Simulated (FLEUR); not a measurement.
# Sn2Pt (Fm-3m) in FLEUR: further runs, part 2 of 2

FLEUR MaX-R8.1 (later development tree).

### 5 Equation of state, r2SCAN, 22.10 Å³/atom

Changes to inp.xml since step 4:

```diff
@@ -27,3 +27,3 @@
       <xi:include xmlns:xi="http://www.w3.org/2001/XInclude" href="sym.xml"> </xi:include>
-      <bulkLattice scale="0.9864848297">
+      <bulkLattice scale="1.0000000000">
          <bravaisMatrix>
```

Command:

```sh
inpgen -f crystal.txt -profile fastHighL
# inp.xml edited to the form shown
fleur_MPI
```

Run time: 1.8 min. Hardware: 1 thread of Arm Neoverse V2, shared host; peak memory 0.09 GiB.

It converged, with:

- Free energy: -838204.0420 eV
- Band gap on the k mesh: none (metal or under the smearing width)
- Valence electrons inside the program's atomic spheres: Pt 17.02; Sn 18.87 (radii Pt 2.6, Sn 2.12 bohr)

Caveat: the meta-GGA is that of a development version, with a GGA for the radial functions and cores and without core tails.

### 6 Equation of state, r2SCAN, 22.99 Å³/atom (volume scaled by 1.04)

Changes to inp.xml since step 5:

```diff
@@ -27,3 +27,3 @@
       <xi:include xmlns:xi="http://www.w3.org/2001/XInclude" href="sym.xml"> </xi:include>
-      <bulkLattice scale="1.0000000000">
+      <bulkLattice scale="1.0131594038">
          <bravaisMatrix>
```

Potentials or basis: all-electron, FLAPW.

Command:

```sh
inpgen -f crystal.txt -profile fastHighL
# inp.xml edited to the form shown
fleur_MPI
```

Wall time 1.7 min (1 thread of Arm Neoverse V2, shared host); peak memory 0.09 GiB.

Results (log left out):

```yaml
Free_energy: -838204.0583 eV
Band_gap_on_the_k_mesh: none (metal or under the smearing width)
Valence_electrons_inside_the_program's_atomic_spheres: Pt 16.95; Sn 18.85 (radii Pt 2.6, Sn 2.12 bohr)
```

Caveat: the meta-GGA is that of a development version, with a GGA for the radial functions and cores and without core tails.

### 7 Equation of state, r2SCAN, 23.43 Å³/atom (volume scaled by 1.06)

Changes to inp.xml since step 6:

```diff
@@ -27,3 +27,3 @@
       <xi:include xmlns:xi="http://www.w3.org/2001/XInclude" href="sym.xml"> </xi:include>
-      <bulkLattice scale="1.0131594038">
+      <bulkLattice scale="1.0196128224">
          <bravaisMatrix>
```

Command:

```sh
inpgen -f crystal.txt -profile fastHighL
# inp.xml edited to the form shown
fleur_MPI
```

Wall time 2 min (1 thread of Arm Neoverse V2, shared host); peak memory 0.1 GiB.

It converged, with:

- Free energy: -838204.0406 eV
- Band gap on the k mesh: none (metal or under the smearing width)
- Valence electrons inside the program's atomic spheres: Pt 16.92; Sn 18.84 (radii Pt 2.6, Sn 2.12 bohr)

Caveat: the meta-GGA is that of a development version, with a GGA for the radial functions and cores and without core tails.

### 8 Equation of state, r2SCAN

No new run: the results of the series are fitted here.

What came out:

```yaml
Equilibrium_volume: 22.73 Å³/atom
Bulk_modulus: 108 GPa
```

Energy against volume, from the lowest point:
```tsv
volume (Å³/atom)	energy (meV/atom)
20.776	66.87
21.218	38.02
22.102	5.42
22.986	0.00
23.428	5.87
```

Caveat: the meta-GGA is that of a development version, with a GGA for the radial functions and cores and without core tails. Spin-orbit coupling is left out, which matters for the levels of Pt.
